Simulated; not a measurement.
Computed with DFT PBE, scalar-relativistic, plane waves, PAW. All cells share a 420 eV cutoff and Γ-centred k meshes spaced at most 0.3 Å⁻¹ (0.19 for metals, 2π included).

All energies are static (0 K, no zero-point motion). The comparison covers the computed candidates alone. Spin–orbit coupling is left out. No run is spin-polarised.

4 distinct structures were compared, and only named types are asked about.

(1) Which is lower for SrTe, the tungsten carbide or the caesium chloride structure, and by how much?

(2) Which is lower for SrTe, the rock salt or the caesium chloride structure, and by how much?

(3) Which is lower for SrTe, the tungsten carbide or the rock salt structure, and by how much?

Results:

(1) The tungsten carbide structure, by 99 meV/atom. It takes 38.5 Å³/atom against 34.1.

(2) The rock salt structure, by 240 meV/atom. It takes 37.9 Å³/atom against 34.1.

(3) The rock salt structure, by 142 meV/atom. It takes 37.9 Å³/atom against 38.5.

Timing: 6 of the runs behind this (PBE cell relaxation) took 1.9 s to 2.4 min of wall time each (median 14 s), on 1 to 2 threads of Arm Neoverse V2 or Intel Xeon 6975P-C (Granite Rapids), where recorded. Some hosts were shared with other jobs. The program was a development build.
